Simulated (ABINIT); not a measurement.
# ZrS2 (P-3m1) in ABINIT: settings compared

The runs below take ZrS2 through band structure, with PBEsol, SOGGA, LDA, AM05, BP86.

Everything below comes from runs of ABINIT 10.8.3 (patched build). Logs are shortened: lines on timing, memory, paths and dates and some standing lists are left out, and cuts for length are marked. The log counts tension as positive stress, the text compression.

**The experiment to reproduce.**

“Stress-Tuned Optical Transitions in Layered 1T-MX2 (M= Hf, Zr, Sn; X= S, Se) Crystals”, 2022, arxiv:2210.12074 quotes, for a bulk crystal of ZrS2: band gap 1.68 eV (indirect).

The results are compared with them further down.

## (1) The structure

The structure is trigonal, space group P-3m1 (No. 164). Conventional cell: a = 3.691 Å, b = 3.691 Å, c = 6.041 Å, α = 90.00°, β = 90.00°, γ = 120.00°. Zr (site symmetry -3m) has 6 S at 2.57 Å as nearest neighbours. S (site symmetry 3m) is surrounded by 3 Zr at 2.57 Å.

The cell is a database's computed one.

## (2) Band structure, PBEsol

The input, run.abi:

```
# Datasets: ground state, then fixed potential
ndtset 2

# Pseudopotentials
pp_dirpath "./"
pseudos "Zr.GGA_PBE-JTH.xml, S.GGA_PBE-JTH.xml"

# Structure
acell 6.9757020403 6.9757020403 11.4159810467
rprim
     1.0000000000     0.0000000000     0.0000000000
    -0.5000000000     0.8660254038     0.0000000000
     0.0000000000     0.0000000000     1.0000000000
ntypat 2
znucl 40 16
natom 3
typat 1 2 2
xred
     0.0000000000     0.0000000000     0.0000000000
     0.3333333333     0.6666666667     0.2379099700
     0.6666666667     0.3333333333     0.7620900300

# Plane-wave basis
ecut 20.0
pawecutdg 40.0

# Exchange and correlation
ixc -116133

# Bands and occupations
occopt 3
tsmear 0.05 eV

# SCF cycle
nstep 100

# Output
iomode 3
prtwf 0
prteig 0
prtebands 0
prtden1 1

# Dataset 1
kptopt1 1
ngkpt1 8 8 5
nshiftk1 1
shiftk1 0.0 0.0 0.0
nband1 16
tolvrs1 1.0e-9

# Dataset 2: bands along G-M-K-G-A-L-H-A
iscf2 -2
getden2 1
nband2 22
nbdbuf2 4
tolwfr2 1.0e-11
kptopt2 -7
ndivsm2 6
prteig2 1
prtvol2 -3
kptbounds2
     0.0000000000     0.0000000000     0.0000000000
     0.5000000000     0.0000000000     0.0000000000
     0.3333333333     0.3333333333     0.0000000000
     0.0000000000     0.0000000000     0.0000000000
     0.0000000000     0.0000000000     0.5000000000
     0.5000000000     0.0000000000     0.5000000000
     0.3333333333     0.3333333333     0.5000000000
     0.0000000000     0.0000000000     0.5000000000
```

Potentials or basis: JTH PAW PBE v2.0.

The run is started by

```console
$ abinit run.abi > log 2>&1
```

run.abo:

```text
.Version 10.8.3 of ABINIT
 DATASET    1 : space group P-3 m 1 (#164); Bravais hP (primitive hexag.)
================================================================================
 Values of the parameters that define the memory need for DATASET  1.
     intxc =       0    ionmov =       0      iscf =      17    lmnmax =      18
     lnmax =       6     mgfft =      48  mpssoang =       3    mqgrid =    3251
     natom =       3  nloc_mem =       2    nspden =       1   nspinor =       1
    nsppol =       1      nsym =      12    n1xccc =       1    ntypat =       2
    occopt =       3   xclevel =       2
       mpw =        2071          nfft =       43200          nkpt =          40
 PAW method is used; the additional fine FFT grid is defined by:
   mgfftf=        72    nfftf =    115200
================================================================================
================================================================================

 DATASET    2 : space group P-3 m 1 (#164); Bravais hP (primitive hexag.)
================================================================================
 Values of the parameters that define the memory need for DATASET  2.
     intxc =       0    ionmov =       0      iscf =      -2    lmnmax =      18
     lnmax =       6     mgfft =      48  mpssoang =       3    mqgrid =    3251
     natom =       3  nloc_mem =       2    nspden =       1   nspinor =       1
    nsppol =       1      nsym =      12    n1xccc =       1    ntypat =       2
    occopt =       3   xclevel =       2
       mpw =        2075          nfft =       43200          nkpt =          69
 PAW method is used; the additional fine FFT grid is defined by:
   mgfftf=        72    nfftf =    115200
================================================================================
================================================================================

--------------------------------------------------------------------------------
------------- Echo of variables that govern the present computation ------------
--------------------------------------------------------------------------------
 -outvars: echo values of preprocessed input variables --------
            acell      6.9757020403E+00  6.9757020403E+00  1.1415981047E+01 Bohr
              amu      9.12240000E+01  3.20660000E+01
             ecut      2.00000000E+01 Hartree
           getden1          0
           getden2          1
             iscf1         17
             iscf2         -2
              ixc     -116133
           jdtset        1    2
           kptopt1          1
           kptopt2         -7
         kptrlatt        8    0    0      0    8    0      0    0    5
          kptrlen1     5.58056163E+01
          kptrlen2     3.00000000E+01
            natom           3
            nband1         16
            nband2         22
           nbdbuf1          0
           nbdbuf2          4
           ndtset           2
           ndivsm1          0
           ndivsm2          6
            ngfft          30      30      48
          ngfftdg          40      40      72
             nkpt1         40
             nkpt2         69
            nstep         100
             nsym          12
           ntypat           2
           occopt           3
        pawecutdg      4.00000000E+01 Hartree
         pawxcdev           0
        prtebands           0
           prteig1          0
           prteig2          1
           prtvol1          0
           prtvol2         -3
            prtwf           0
            rprim      1.0000000000E+00  0.0000000000E+00  0.0000000000E+00
                      -5.0000000000E-01  8.6602540380E-01  0.0000000000E+00
                       0.0000000000E+00  0.0000000000E+00  1.0000000000E+00
           shiftk1     0.00000000E+00  0.00000000E+00  0.00000000E+00
           shiftk2     5.00000000E-01  5.00000000E-01  5.00000000E-01
          spgroup         164
           tolvrs1     1.00000000E-09
           tolvrs2     0.00000000E+00
           tolwfr1     0.00000000E+00
           tolwfr2     1.00000000E-11
           tsmear      1.83746611E-03 Hartree
            typat      1  2  2
           useylm           1
           xangst      0.0000000000E+00  0.0000000000E+00  0.0000000000E+00
                      -5.0148324112E-17  2.1312207074E+00  1.4372324492E+00
                       1.8456912736E+00  1.0656103537E+00  4.6038445567E+00
            xcart      0.0000000000E+00  0.0000000000E+00  0.0000000000E+00
                      -9.4766598245E-17  4.0274234508E+00  2.7159757083E+00
                       3.4878510202E+00  2.0137117254E+00  8.7000053384E+00
[... 235 lines left out ...]

 Coarse grid specifications (used for wave-functions):

 getcut: wavevector=  0.0000  0.0000  0.0000  ngfft=  30  30  48
         ecut(hartree)=     20.000   => boxcut(ratio)=   2.08856

 Fine grid specifications (used for densities):

 getcut: wavevector=  0.0000  0.0000  0.0000  ngfft=  40  40  72
         ecut(hartree)=     40.000   => boxcut(ratio)=   2.01408
--------------------------------------------------------------------------------

================================================================================
 Non-SCF case, kpt    1 (  0.00000  0.00000  0.00000), residuals and eigenvalues=
  4.41E-12  6.90E-12  5.79E-12  7.87E-12  9.43E-12  5.04E-12  5.77E-12  2.70E-12
  6.11E-12  2.48E-12  5.92E-12  2.76E-12  2.55E-12  5.13E-12  2.53E-12  6.18E-12
  4.63E-12  4.20E-12  7.10E-12  1.32E-10  7.20E-10  1.58E-05
 -1.6080E+00 -8.0275E-01 -7.9729E-01 -7.9729E-01 -2.7368E-01 -2.2151E-01
  3.2096E-02  8.6455E-02  8.6455E-02  1.8563E-01  1.8563E-01  1.8682E-01
  2.4506E-01  2.4506E-01  2.7578E-01  3.7199E-01  3.7199E-01  3.9307E-01
  3.9934E-01  5.3657E-01  5.3657E-01  6.1384E-01
 Non-SCF case, kpt    2 (  0.04545  0.00000  0.00000), residuals and eigenvalues=
  2.79E-12  3.44E-12  3.64E-12  4.28E-12  3.99E-12  9.89E-12  2.67E-12  4.47E-12
  3.46E-12  8.07E-12  5.05E-12  3.97E-12  7.98E-12  3.14E-12  2.43E-12  3.54E-12
[... 527 lines left out ...]
  8.14E-12  7.44E-12  3.38E-12  4.22E-12  1.91E-12  3.69E-12  3.08E-12  5.47E-12
  5.68E-12  4.20E-12  7.98E-10  1.01E-08  6.02E-08  1.24E-07
 -1.6079E+00 -8.0272E-01 -7.9748E-01 -7.9733E-01 -2.6597E-01 -2.3231E-01
  6.6241E-02  8.4387E-02  8.7927E-02  1.3289E-01  1.7675E-01  1.7960E-01
  2.4552E-01  2.4672E-01  2.8901E-01  3.7699E-01  3.8194E-01  4.1944E-01
  4.6061E-01  5.1428E-01  5.4032E-01  5.4523E-01
 Non-SCF case, kpt   69 (  0.00000  0.00000  0.50000), residuals and eigenvalues=
  2.32E-12  6.97E-12  3.04E-12  7.69E-12  8.79E-12  6.47E-12  5.18E-12  5.45E-12
  2.90E-12  2.16E-12  2.83E-12  7.07E-12  2.66E-12  6.05E-12  4.79E-12  2.13E-12
  9.05E-12  6.91E-12  2.13E-12  1.07E-10  2.47E-10  1.57E-08
 -1.6080E+00 -8.0276E-01 -7.9729E-01 -7.9729E-01 -2.6670E-01 -2.3225E-01
  6.5465E-02  8.7470E-02  8.7470E-02  1.2924E-01  1.8198E-01  1.8198E-01
  2.4406E-01  2.4406E-01  2.8738E-01  3.8282E-01  3.8282E-01  4.1296E-01
  4.5877E-01  5.1244E-01  5.4226E-01  5.4226E-01

--- !ResultsGS
iteration_state: {dtset: 2, }
comment   : Summary of ground state results
lattice_vectors:
- [  6.9757020,   0.0000000,   0.0000000, ]
- [ -3.4878510,   6.0411352,   0.0000000, ]
- [  0.0000000,   0.0000000,  11.4159810, ]
lattice_lengths: [   6.97570,    6.97570,   11.41598, ]
lattice_angles: [ 90.000,  90.000, 120.000, ] # degrees, (23, 13, 12)
lattice_volume:   4.8108267E+02
convergence: {deltae:  0.000E+00, res2:  0.000E+00, residm:  9.983E-12, diffor:  0.000E+00, }
etotal    :  -6.82839085E+01
entropy   :   0.00000000E+00
fermie    :   2.06573819E-01
cartesian_stress_tensor: null
pressure_GPa: null
xred      :
- [  0.0000E+00,   0.0000E+00,   0.0000E+00, Zr]
- [  3.3333E-01,   6.6667E-01,   2.3791E-01,  S]
- [  6.6667E-01,   3.3333E-01,   7.6209E-01,  S]
cartesian_forces: null
force_length_stats: {min: null, max: null, mean: null, }
...

 Integrated electronic density in atomic spheres:
 ------------------------------------------------
 Atom  Sphere_radius  Integrated_density
    1        2.22030          8.91422240
    2        1.90380          3.57454215
    3        1.90380          3.57454215

================================================================================

 ----iterations are completed or convergence reached----

 Mean square residual over all n,k,spin=   50.610E-13; max=  99.827E-13
 reduced coordinates (array xred) for    3 atoms
       0.000000000000      0.000000000000      0.000000000000
       0.333333333333      0.666666666667      0.237909970000
       0.666666666667      0.333333333333      0.762090030000

 cartesian coordinates (angstrom) at end:
    1      0.00000000000000     0.00000000000000     0.00000000000000
    2     -0.00000000000000     2.13122070738770     1.43723244924514
    3      1.84569127363602     1.06561035369385     4.60384455667074
 length scales=  6.975702040300  6.975702040300 11.415981046700 bohr
              =  3.691382547272  3.691382547272  6.041077005916 angstroms
 Eigenvalues (hartree) for nkpt=  69  k points:
 kpt#   1, nband= 22, wtk=  1.00000, kpt=  0.0000  0.0000  0.0000 (reduced coord)
  -1.60796   -0.80275   -0.79729   -0.79729   -0.27368   -0.22151    0.03210    0.08646
   0.08646    0.18563    0.18563    0.18682    0.24506    0.24506    0.27578    0.37199
   0.37199    0.39307    0.39934    0.53657    0.53657    0.61384
 kpt#   2, nband= 22, wtk=  1.00000, kpt=  0.0455  0.0000  0.0000 (reduced coord)
  -1.60795   -0.80271   -0.79749   -0.79733   -0.27289   -0.22171    0.03314    0.08553
   0.08696    0.17970    0.18303    0.18741    0.24650    0.24805    0.27656    0.36706
   0.37157    0.39672    0.40741    0.53511    0.53952    0.61150
 kpt#   3, nband= 22, wtk=  1.00000, kpt=  0.0909  0.0000  0.0000 (reduced coord)
  -1.60791   -0.80259   -0.79805   -0.79745   -0.27057   -0.22229    0.03623    0.08310
   0.08841    0.16502    0.17667    0.18850    0.24836    0.25553    0.27909    0.35978
   0.37064    0.40697    0.42417    0.53165    0.54815    0.60225
 kpt#   4, nband= 22, wtk=  1.00000, kpt=  0.1364  0.0000  0.0000 (reduced coord)
  -1.60785   -0.80240   -0.79893   -0.79764   -0.26686   -0.22319    0.04121    0.08002
   0.09060    0.14623    0.16891    0.18845    0.24818    0.26491    0.28332    0.35559
   0.37002    0.42180    0.44402    0.52813    0.56163    0.58447
 kpt#   5, nband= 22, wtk=  1.00000, kpt=  0.1818  0.0000  0.0000 (reduced coord)
[... 245 lines left out ...]
   0.09084    0.14930    0.15018    0.16423    0.25436    0.25630    0.30009    0.35579
   0.37469    0.45045    0.47476    0.51961    0.52906    0.57169
 kpt#  67, nband= 22, wtk=  1.00000, kpt=  0.0513  0.0513  0.5000 (reduced coord)
  -1.60791   -0.80261   -0.79801   -0.79745   -0.26380   -0.23248    0.06848    0.07764
   0.08918    0.14114    0.16424    0.17316    0.24933    0.25188    0.29362    0.36602
   0.37921    0.43327    0.46610    0.51760    0.53531    0.55508
 kpt#  68, nband= 22, wtk=  1.00000, kpt=  0.0256  0.0256  0.5000 (reduced coord)
  -1.60795   -0.80272   -0.79748   -0.79733   -0.26597   -0.23231    0.06624    0.08439
   0.08793    0.13289    0.17675    0.17960    0.24552    0.24672    0.28901    0.37699
   0.38194    0.41944    0.46061    0.51428    0.54032    0.54523
 kpt#  69, nband= 22, wtk=  1.00000, kpt=  0.0000  0.0000  0.5000 (reduced coord)
  -1.60796   -0.80276   -0.79729   -0.79729   -0.26670   -0.23225    0.06547    0.08747
   0.08747    0.12924    0.18198    0.18198    0.24406    0.24406    0.28738    0.38282
   0.38282    0.41296    0.45877    0.51244    0.54226    0.54226

== END DATASET(S) ==============================================================
================================================================================

 -outvars: echo values of variables after computation  --------
            acell      6.9757020403E+00  6.9757020403E+00  1.1415981047E+01 Bohr
           etotal1    -6.8283908520E+01
            fcart1     5.1467129905E-29  2.9714561305E-29 -0.0000000000E+00
                      -2.5733564953E-28 -3.2686017435E-28 -3.0444809177E-03
                       2.0586851962E-28  2.9714561305E-28  3.0444809177E-03
            rprim      1.0000000000E+00  0.0000000000E+00  0.0000000000E+00
                      -5.0000000000E-01  8.6602540380E-01  0.0000000000E+00
                       0.0000000000E+00  0.0000000000E+00  1.0000000000E+00
           strten1     1.0823957533E-04  1.0823957525E-04  4.9145839122E-05
                       0.0000000000E+00  0.0000000000E+00  0.0000000000E+00
           xangst      0.0000000000E+00  0.0000000000E+00  0.0000000000E+00
                      -5.0148324112E-17  2.1312207074E+00  1.4372324492E+00
                       1.8456912736E+00  1.0656103537E+00  4.6038445567E+00
             xred      0.0000000000E+00  0.0000000000E+00  0.0000000000E+00
                       3.3333333333E-01  6.6666666667E-01  2.3790997000E-01
                       6.6666666667E-01  3.3333333333E-01  7.6209003000E-01
 Calculation completed.
```

Wall time 83 s (1 thread of Intel Xeon Platinum 8488C (Sapphire Rapids), shared host); peak memory 0.15 GiB.

What came out:

| Quantity | Value |
| --- | --- |
| Free energy | -1858.0998 eV |
| Pressure | -2.6 GPa |
| Largest force | 0.157 eV/Å |
| Band gap on the k mesh | 0.98 eV, indirect (least direct gap 1.59 eV) |
| Band gap along the path | 0.96 eV, indirect (least direct gap 1.58 eV) |
| Valence electrons inside the program's atomic spheres | Zr 8.91; S 3.57 |

Forces in eV/Å, atoms in the order of the input:
```
Zr   0.000  0.000  0.000
S    0.000  0.000 -0.157
S    0.000  0.000  0.157
```

Levels at the corners of the path, in eV from the valence-band top:
| point | band 10 | band 11 | band 12 | band 13 | band 14 | band 15 |
| --- | --- | --- | --- | --- | --- | --- |
| Γ | -0.08 | -0.08 | -0.05 | 1.53 | 1.53 | 2.37 |
| M | -2.38 | -1.68 | -1.17 | 1.13 | 3.21 | 3.47 |
| K | -1.99 | -1.99 | -1.43 | 2.14 | 3.15 | 3.15 |
| Γ | -0.08 | -0.08 | -0.05 | 1.53 | 1.53 | 2.37 |
| A | -1.62 | -0.18 | -0.18 | 1.51 | 1.51 | 2.69 |
| L | -2.22 | -0.98 | -0.80 | 0.96 | 3.20 | 3.47 |
| H | -1.88 | -1.75 | -1.75 | 2.24 | 2.89 | 2.89 |
| A | -1.62 | -0.18 | -0.18 | 1.51 | 1.51 | 2.69 |

Caveat: the PAW data sets were made with another functional, which shifts forces and pressure a little; this functional lacks dispersion, which binds the layers, so the pressure and a relaxed spacing across them are unreliable.

## (3) Band structure, SOGGA

Edit run.abi of step 2 so:

```diff
@@ -8,7 +8,7 @@
 # Structure
-acell 6.9757020403 6.9757020403 11.4159810467
+acell 3*1.0
 rprim
-     1.0000000000     0.0000000000     0.0000000000
-    -0.5000000000     0.8660254038     0.0000000000
-     0.0000000000     0.0000000000     1.0000000000
+     6.9757020403     0.0000000000     0.0000000000
+    -3.4878510202     6.0411351761     0.0000000000
+     0.0000000000     0.0000000000    11.4159810467
 ntypat 2
@@ -27,3 +27,3 @@
 # Exchange and correlation
-ixc -116133
+ixc -150130
 
@@ -31,3 +31,3 @@
 occopt 3
-tsmear 0.05 eV
+tsmear 0.00183747
 
@@ -41,2 +41,3 @@
 prtebands 0
+enunit 1
 prtden1 1
@@ -60,3 +61,2 @@
 prteig2 1
-prtvol2 -3
 kptbounds2
```

Potentials or basis: JTH PAW PBE v2.0.

The run is started by

```console
$ abinit run.abi > log 2>&1
```

Run time: 87 s. Hardware: 1 thread of Intel Xeon Platinum 8488C (Sapphire Rapids), shared host; peak memory 0.15 GiB.

It converged, with:

```
Free energy                                           : -1855.6690 eV
Pressure                                              : -3.4 GPa
Largest force                                         : 0.208 eV/Å
Band gap on the k mesh                                : 0.97 eV, indirect (least direct gap 1.59 eV)
Band gap along the path                               : 0.95 eV, indirect (least direct gap 1.59 eV)
Valence electrons inside the program's atomic spheres : Zr 8.91; S 3.57
```

Forces on the atoms (eV/Å):
```
Zr   0.000  0.000  0.000
S    0.000  0.000 -0.208
S    0.000  0.000  0.208
```

Stress tensor (GPa, compression positive):
```
-4.15  0.00  0.00
 0.00 -4.15  0.00
 0.00  0.00 -1.87
```

Levels at the corners of the path, in eV from the valence-band top:
```
point  band 9  band 10  band 11  band 12  band 13  band 14  band 15  band 16
    Γ   -2.79    -0.08    -0.08    -0.05     1.54     1.54     2.38     5.00
    M   -2.45    -2.39    -1.69    -1.18     1.12     3.23     3.49     5.70
    K   -3.33    -2.01    -2.01    -1.44     2.14     3.16     3.16     4.98
    Γ   -2.79    -0.08    -0.08    -0.05     1.54     1.54     2.38     5.00
    A   -2.76    -1.61    -0.18    -0.18     1.51     1.51     2.69     5.30
    L   -2.57    -2.23    -0.99    -0.81     0.95     3.22     3.49     5.30
    H   -3.09    -1.89    -1.76    -1.76     2.25     2.90     2.90     5.51
    A   -2.76    -1.61    -0.18    -0.18     1.51     1.51     2.69     5.30
```

Caveat: the PAW data sets were made with another functional, which shifts forces and pressure a little.

[end of part 1 of 3]
